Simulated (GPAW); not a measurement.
# TiB2 (P6/mmm) in GPAW: a series of runs

One crystal, TiB2, is run at these levels: PBEsol; tasks: relaxation of cell and atoms.

Program: GPAW 26.7.0. These are calculated values, not measurements. Logs are shortened: lines on timing, memory, paths and dates and some standing lists are left out, and cuts for length are marked. The log counts tension as positive stress, the text compression.

## (1) The structure

It takes space group P6/mmm (No. 191, hexagonal). The conventional cell has a = 3.029 Å, b = 3.029 Å, c = 3.228 Å, α = 90.00°, β = 90.00°, γ = 120.00°. Ti (site symmetry 6/mmm) has 12 B at 2.38 Å as nearest neighbours. B (site symmetry -6m2) has 3 B at 1.75 Å as nearest neighbours.

## (2) Relaxation of cell and atoms, PBEsol

run.py reads:

```python
from ase import Atoms
from ase.filters import FrechetCellFilter
from ase.io import write
from ase.optimize import BFGS
from gpaw import GPAW, PW, setup_paths

setup_paths.insert(0, '.')

atoms = Atoms(['Ti', 'B', 'B'],
              cell=[[3.0292, 0.0, 0.0],
                    [-1.5146, 2.6233641531, 0.0],
                    [0.0, 0.0, 3.2284]],
              scaled_positions=[[0.0, 0.0, 0.0],
                                [0.6666666667, 0.3333333333, 0.5],
                                [0.3333333333, 0.6666666667, 0.5]],
              pbc=True)

calc = GPAW(mode=PW(800),
            xc='PBEsol',
            kpts={'size': (7, 7, 6), 'gamma': True},
            occupations={'name': 'fermi-dirac', 'width': 0.05},
            nbands=20,
            convergence={'density': 1e-05, 'forces': 0.0001},
            maxiter=150,
            txt='gpaw.txt')
atoms.calc = calc
opt = BFGS(FrechetCellFilter(atoms), trajectory='relax.traj', logfile='-')
done = opt.run(fmax=0.02, steps=60)
calc.write('gs.gpw')
write('result.traj', atoms)
print('Converged:', done)
print('Cell:', atoms.cell.cellpar().round(4))
print('Volume:', round(atoms.get_volume(), 4))
print(atoms.get_scaled_positions().round(5))
```

Potentials or basis: PAW data sets generated in the run's folder for this functional, pw.

The run is started by

```bash
$ gpaw-setup -f PBEsol B Ti
$ OMP_NUM_THREADS=1 python run.py
```

gpaw.txt:

```text
__  _  _
 | _ |_)|_||  |
 |__||  | ||/\| - 26.7.0

Input parameters:
  mode=PW(ecut=800.0),
  convergence={'density': 1e-05, 'forces': 0.0001},
  kpts=MonkhorstPack(size=(7, 7, 6), gamma=True),
  maxiter=150,
  nbands=20,
  occupations=Occupations(name='fermi-dirac', width=0.05),
  xc=XC(name='PBEsol')

Diagonalizing LCAO Hamiltonian
Converting LCAO to pw mode

         B  B

       Ti

Atoms  # Å, Bohr magnetons
|   | symbol |         x |        y |        z |    initial magnetic moments |
|---|--------|-----------|----------|----------|-----------------------------|
| 0 |     Ti |  0.000000 | 0.000000 | 0.000000 | ( 0.0000,  0.0000,  0.0000) |
| 1 |      B |  1.514600 | 0.874455 | 1.614200 | ( 0.0000,  0.0000,  0.0000) |
| 2 |      B | -0.000000 | 1.748909 | 1.614200 | ( 0.0000,  0.0000,  0.0000) |
[... 229 lines left out ...]
Stress tensor  # eV/Ang^3
|        x |        y |        z |
|----------|----------|----------|
| 0.022220 | 0.000000 | 0.000000 |
| 0.000000 | 0.022220 | 0.000000 |
| 0.000000 | 0.000000 | 0.042582 |

Forces  # eV/Ang
|        x |        y |       z |
|----------|----------|---------|
|  0.00000 |  0.00000 | 0.00000 |  # Ti   0
|  0.00000 |  0.00000 | 0.00000 |  # B    1
| -0.00000 | -0.00000 | 0.00000 |  # B    2

Interpolating wave functions to new cell

         B  B

       Ti

Atoms  # Å, Bohr magnetons
|   | symbol |         x |        y |        z |    initial magnetic moments |
|---|--------|-----------|----------|----------|-----------------------------|
| 0 |     Ti |  0.000000 | 0.000000 | 0.000000 | ( 0.0000,  0.0000,  0.0000) |
| 1 |      B |  1.513230 | 0.873664 | 1.611403 | ( 0.0000,  0.0000,  0.0000) |
| 2 |      B | -0.000000 | 1.747328 | 1.611403 | ( 0.0000,  0.0000,  0.0000) |
[... 226 lines left out ...]
Stress tensor  # eV/Ang^3
|        x |        y |        z |
|----------|----------|----------|
| 0.017106 | 0.000000 | 0.000000 |
| 0.000000 | 0.017106 | 0.000000 |
| 0.000000 | 0.000000 | 0.036685 |

Forces  # eV/Ang
|        x |       y |       z |
|----------|---------|---------|
| -0.00000 | 0.00000 | 0.00000 |  # Ti   0
| -0.00000 | 0.00000 | 0.00000 |  # B    1
|  0.00000 | 0.00000 | 0.00000 |  # B    2

Interpolating wave functions to new cell
[... 6 lines left out ...]
Atoms  # Å, Bohr magnetons
|   | symbol |         x |        y |        z |    initial magnetic moments |
|---|--------|-----------|----------|----------|-----------------------------|
| 0 |     Ti | -0.000000 | 0.000000 | 0.000000 | ( 0.0000,  0.0000,  0.0000) |
| 1 |      B |  1.507110 | 0.870131 | 1.597481 | ( 0.0000,  0.0000,  0.0000) |
| 2 |      B | -0.000000 | 1.740261 | 1.597481 | ( 0.0000,  0.0000,  0.0000) |

Unit cell  # Å
| periodic |         x |         y |        z |  lengths |     angles |
|----------|-----------|-----------|----------|----------|------------|
|      yes |  3.014221 | -0.000000 | 0.000000 | 3.014221 |  90.000000 |
|      yes | -1.507110 |  2.610392 | 0.000000 | 3.014221 |  90.000000 |
|      yes |  0.000000 | -0.000000 | 3.194962 | 3.194962 | 120.000000 |

Number of symmetries: 24
Symmetry operations  # r_c * U_cc + t_c -> r_c
|    | kind |            matrix            |
|----|------|------------------------------|
|  0 |  σ   |  1, 1, 0,  0,-1, 0,  0, 0, 1 |
|  1 |  C2  |  1, 1, 0,  0,-1, 0,  0, 0,-1 |
|  2 |  C6  |  1, 1, 0, -1, 0, 0,  0, 0, 1 |
|  3 |  S6  |  1, 1, 0, -1, 0, 0,  0, 0,-1 |
|  4 |  E   |  1, 0, 0,  0, 1, 0,  0, 0, 1 |
|  5 |  σ   |  1, 0, 0,  0, 1, 0,  0, 0,-1 |
|  6 |  σ   |  1, 0, 0, -1,-1, 0,  0, 0, 1 |
|  7 |  C2  |  1, 0, 0, -1,-1, 0,  0, 0,-1 |
|  8 |  σ   |  0, 1, 0,  1, 0, 0,  0, 0, 1 |
[... 203 lines left out ...]
No gap
No difference between direct/indirect transitions

Stress tensor  # eV/Ang^3
|         x |         y |        z |
|-----------|-----------|----------|
| -0.007280 |  0.000000 | 0.000000 |
|  0.000000 | -0.007280 | 0.000000 |
|  0.000000 |  0.000000 | 0.006387 |

Forces  # eV/Ang
|       x |        y |       z |
|---------|----------|---------|
| 0.00000 | -0.00000 | 0.00000 |  # Ti   0
| 0.00000 |  0.00000 | 0.00000 |  # B    1
| 0.00000 |  0.00000 | 0.00000 |  # B    2

Interpolating wave functions to new cell
[... 6 lines left out ...]
Atoms  # Å, Bohr magnetons
|   | symbol |         x |        y |        z |    initial magnetic moments |
|---|--------|-----------|----------|----------|-----------------------------|
| 0 |     Ti |  0.000000 | 0.000000 | 0.000000 | ( 0.0000,  0.0000,  0.0000) |
| 1 |      B |  1.507503 | 0.870357 | 1.597001 | ( 0.0000,  0.0000,  0.0000) |
| 2 |      B | -0.000000 | 1.740715 | 1.597001 | ( 0.0000,  0.0000,  0.0000) |

Unit cell  # Å
| periodic |         x |        y |         z |  lengths |     angles |
|----------|-----------|----------|-----------|----------|------------|
|      yes |  3.015007 | 0.000000 | -0.000000 | 3.015007 |  90.000000 |
|      yes | -1.507503 | 2.611072 |  0.000000 | 3.015007 |  90.000000 |
|      yes |  0.000000 | 0.000000 |  3.194002 | 3.194002 | 120.000000 |

Number of symmetries: 24
Symmetry operations  # r_c * U_cc + t_c -> r_c
|    | kind |            matrix            |
|----|------|------------------------------|
|  0 |  σ   |  1, 1, 0,  0,-1, 0,  0, 0, 1 |
|  1 |  C2  |  1, 1, 0,  0,-1, 0,  0, 0,-1 |
|  2 |  C6  |  1, 1, 0, -1, 0, 0,  0, 0, 1 |
|  3 |  S6  |  1, 1, 0, -1, 0, 0,  0, 0,-1 |
|  4 |  E   |  1, 0, 0,  0, 1, 0,  0, 0, 1 |
|  5 |  σ   |  1, 0, 0,  0, 1, 0,  0, 0,-1 |
|  6 |  σ   |  1, 0, 0, -1,-1, 0,  0, 0, 1 |
|  7 |  C2  |  1, 0, 0, -1,-1, 0,  0, 0,-1 |
|  8 |  σ   |  0, 1, 0,  1, 0, 0,  0, 0, 1 |
[... 201 lines left out ...]
No gap
No difference between direct/indirect transitions

Stress tensor  # eV/Ang^3
|         x |         y |         z |
|-----------|-----------|-----------|
| -0.006246 |  0.000000 |  0.000000 |
|  0.000000 | -0.006246 | -0.000000 |
|  0.000000 |  0.000000 |  0.005836 |

Forces  # eV/Ang
|        x |        y |        z |
|----------|----------|----------|
|  0.00000 |  0.00000 |  0.00000 |  # Ti   0
|  0.00000 |  0.00000 | -0.00000 |  # B    1
| -0.00000 | -0.00000 |  0.00000 |  # B    2
[... 237 lines left out ...]
No gap
No difference between direct/indirect transitions

Stress tensor  # eV/Ang^3
|         x |         y |         z |
|-----------|-----------|-----------|
| -0.000004 |  0.000000 |  0.000000 |
| -0.000000 | -0.000004 | -0.000000 |
|  0.000000 | -0.000000 | -0.000010 |

Forces  # eV/Ang
|        x |        y |       z |
|----------|----------|---------|
|  0.00000 |  0.00000 | 0.00000 |  # Ti   0
| -0.00000 | -0.00000 | 0.00000 |  # B    1
|  0.00000 | -0.00000 | 0.00000 |  # B    2

# Writing to gs.gpw (mode='')
```

It took 64 s on 1 thread of Arm Neoverse V1, shared host; peak memory 0.23 GiB.

What came out:

```
Free energy                            : -24.7490 eV
Relaxed volume                         : 8.39 Å³/atom
Relaxed cell                           : a = 3.020 Å, b = 3.020 Å, c = 3.185 Å, α = 90.00°, β = 90.00°, γ = 120.00°
Space group after relaxing (to 0.05 Å) : P6/mmm (No. 191)
Energy gained by relaxing              : 2.6 meV/atom
Ionic steps                            : 5
Pressure after relaxing                : 0.0 GPa
Band gap on the k mesh                 : none (metal or under the smearing width)
```

Step by step:
| step | energy change (eV) | largest force (eV/Å) | pressure (GPa) | volume (Å³) |
| --- | --- | --- | --- | --- |
| 1 | 0.0000 | 0.0000 | -4.65 | 25.66 |
| 2 | -0.0024 | 0.0000 | -3.79 | 25.56 |
| 3 | -0.0070 | 0.0000 | 0.44 | 25.14 |
| 4 | -0.0071 | 0.0000 | 0.36 | 25.14 |
| 5 | -0.0077 | 0.0000 | 0.00 | 25.16 |

Final structure:
```cif
data_structure
_symmetry_space_group_name_H-M 'P 1'
_symmetry_Int_Tables_number 1
_cell_length_a 3.0202
_cell_length_b 3.0202
_cell_length_c 3.1854
_cell_angle_alpha 90.000
_cell_angle_beta 90.000
_cell_angle_gamma 120.000
_cell_volume 25.16
loop_
_atom_site_label
_atom_site_type_symbol
_atom_site_fract_x
_atom_site_fract_y
_atom_site_fract_z
_atom_site_occupancy
Ti1 Ti 0.00000 0.00000 0.00000 1
B1 B 0.66667 0.33333 0.50000 1
B2 B 0.33333 0.66667 0.50000 1
```

Levels at points of the mesh, in eV from the Fermi level:
| k point | band 6 | band 7 | band 8 | band 9 | band 10 | band 11 | band 12 | band 13 |
| --- | --- | --- | --- | --- | --- | --- | --- | --- |
| (0.00, 0.00, 0.00) | -2.60 | -2.60 | -2.10 | -2.06 | 2.07 | 2.07 | 3.95 | 3.95 |
| (0.00, 0.00, 0.50) | -7.58 | -0.47 | -0.47 | -0.15 | -0.15 | 0.55 | 0.55 | 1.92 |

Caveat: the real-space grid changes only in steps as the cell moves.

## (3) Relaxation of cell and atoms, PBEsol, target pressure 2 GPa, at which the enthalpy is minimised

run.py, as its differences from that of step 2:

```diff
@@ -4,2 +4,3 @@
 from ase.optimize import BFGS
+from ase.units import GPa
 from gpaw import GPAW, PW, setup_paths
@@ -26,3 +27,3 @@
 atoms.calc = calc
-opt = BFGS(FrechetCellFilter(atoms), trajectory='relax.traj', logfile='-')
+opt = BFGS(FrechetCellFilter(atoms, scalar_pressure=2 * GPa), trajectory='relax.traj', logfile='-')
 done = opt.run(fmax=0.02, steps=60)
```

Potentials or basis: PAW data sets generated in the run's folder for this functional, pw.

The run is started by

```bash
$ gpaw-setup -f PBEsol B Ti
$ OMP_NUM_THREADS=1 python run.py
```

gpaw.txt:

```text
__  _  _
 | _ |_)|_||  |
 |__||  | ||/\| - 26.7.0

Input parameters:
  mode=PW(ecut=800.0),
  convergence={'density': 1e-05, 'forces': 0.0001},
  kpts=MonkhorstPack(size=(7, 7, 6), gamma=True),
  maxiter=150,
  nbands=20,
  occupations=Occupations(name='fermi-dirac', width=0.05),
  xc=XC(name='PBEsol')

Diagonalizing LCAO Hamiltonian
Converting LCAO to pw mode

         B  B

       Ti

Atoms  # Å, Bohr magnetons
|   | symbol |         x |        y |        z |    initial magnetic moments |
|---|--------|-----------|----------|----------|-----------------------------|
| 0 |     Ti |  0.000000 | 0.000000 | 0.000000 | ( 0.0000,  0.0000,  0.0000) |
[... 1013 lines left out ...]
|   | symbol |         x |        y |         z |    initial magnetic moments |
|---|--------|-----------|----------|-----------|-----------------------------|
| 0 |     Ti |  0.000000 | 0.000000 | -0.000000 | ( 0.0000,  0.0000,  0.0000) |
| 1 |      B |  1.506856 | 0.869984 |  1.588250 | ( 0.0000,  0.0000,  0.0000) |
| 2 |      B | -0.000000 | 1.739968 |  1.588250 | ( 0.0000,  0.0000,  0.0000) |

Unit cell  # Å
| periodic |         x |         y |         z |  lengths |     angles |
|----------|-----------|-----------|-----------|----------|------------|
|      yes |  3.013713 |  0.000000 | -0.000000 | 3.013713 |  90.000000 |
|      yes | -1.506856 |  2.609952 | -0.000000 | 3.013713 |  90.000000 |
|      yes | -0.000000 | -0.000000 |  3.176499 | 3.176499 | 120.000000 |

Number of symmetries: 24
Symmetry operations  # r_c * U_cc + t_c -> r_c
|    | kind |            matrix            |
|----|------|------------------------------|
|  0 |  σ   |  1, 1, 0,  0,-1, 0,  0, 0, 1 |
|  1 |  C2  |  1, 1, 0,  0,-1, 0,  0, 0,-1 |
|  2 |  C6  |  1, 1, 0, -1, 0, 0,  0, 0, 1 |
|  3 |  S6  |  1, 1, 0, -1, 0, 0,  0, 0,-1 |
|  4 |  E   |  1, 0, 0,  0, 1, 0,  0, 0, 1 |
|  5 |  σ   |  1, 0, 0,  0, 1, 0,  0, 0,-1 |
|  6 |  σ   |  1, 0, 0, -1,-1, 0,  0, 0, 1 |
|  7 |  C2  |  1, 0, 0, -1,-1, 0,  0, 0,-1 |
|  8 |  σ   |  0, 1, 0,  1, 0, 0,  0, 0, 1 |
[... 205 lines left out ...]
Stress tensor  # eV/Ang^3
|         x |         y |         z |
|-----------|-----------|-----------|
| -0.012101 |  0.000000 |  0.000000 |
|  0.000000 | -0.012101 |  0.000000 |
|  0.000000 | -0.000000 | -0.011498 |

Forces  # eV/Ang
|       x |       y |       z |
|---------|---------|---------|
| 0.00000 | 0.00000 | 0.00000 |  # Ti   0
| 0.00000 | 0.00000 | 0.00000 |  # B    1
| 0.00000 | 0.00000 | 0.00000 |  # B    2

# Writing to gs.gpw (mode='')
```

It took 66 s on 1 thread of Arm Neoverse V1, shared host; peak memory 0.24 GiB.

What came out:

```
Free energy                                            : -24.7474 eV
Relaxed volume                                         : 8.33 Å³/atom
Relaxed cell                                           : a = 3.014 Å, b = 3.014 Å, c = 3.176 Å, α = 90.00°, β = 90.00°, γ = 120.00°
Space group after relaxing (to 0.05 Å)                 : P6/mmm (No. 191)
Energy change on relaxing (the enthalpy is what falls) : -2.0 meV/atom
Ionic steps                                            : 5
Pressure after relaxing                                : 1.9 GPa
Band gap on the k mesh                                 : none (metal or under the smearing width)
```

Stress tensor (GPa, compression positive):
```
1.94 0.00 0.00
0.00 1.94 0.00
0.00 0.00 1.84
```

The path:
| step | energy change (eV) | largest force (eV/Å) | pressure (GPa) | volume (Å³) |
| --- | --- | --- | --- | --- |
| 1 | 0.0000 | 0.0000 | -4.65 | 25.66 |
| 2 | -0.0031 | 0.0000 | -3.40 | 25.53 |
| 3 | -0.0047 | 0.0000 | 2.46 | 24.95 |
| 4 | -0.0051 | 0.0000 | 2.31 | 24.97 |
| 5 | -0.0061 | 0.0000 | 1.91 | 24.99 |

Final structure:
```
Ti B
1.0
     3.01371    0.00000    0.00000
    -1.50686    2.60995    0.00000
     0.00000    0.00000    3.17650
Ti B
1 2
Direct
  0.00000 0.00000 0.00000
  0.66667 0.33333 0.50000
  0.33333 0.66667 0.50000
```

Caveat: the real-space grid changes only in steps as the cell moves.

(Continued in part 2 of 2.)
